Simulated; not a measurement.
SbAs:

```
Sb As
1.0
     2.03271    1.17359    3.71659
    -2.03271    1.17359    3.71659
     0.00000   -2.34718    3.71659
Sb As
1 1
Direct
  0.77090 0.77090 0.77090
  0.22910 0.22910 0.22910
```

The cell is a database's computed one.

Base run:

```yaml
Program: an electronic-structure code
Functional: BLYP
Potentials_or_basis: all-electron LAPW, scalar-relativistic
Cutoff: 251 eV (chosen from the basis error)
Basis_error_allowed: 0.001 eV/atom
k_mesh: 8 × 8 × 8
Occupations: fermi-dirac, width 0.05 eV
Spin: no spin polarisation
```

Its results: pressure 5.5 GPa; largest force 0.159 eV/Å.

Problem. The run is repeated on the same cell with these changes: functional from BLYP to PBEsol. What comes out?

Solution. Pressure -1.7 GPa; largest force 0.099 eV/Å.

PBEsol binds more tightly than BLYP, so the same cell stands under less pressure.

Run times: of two timed runs behind this (inputs of 2 atoms), the shorter needed 37 s of wall time and the longer 1.7 min, on one thread of AMD EPYC (Zen 3) or Arm Neoverse V1. The hosts were shared with other jobs. The program was a development build.
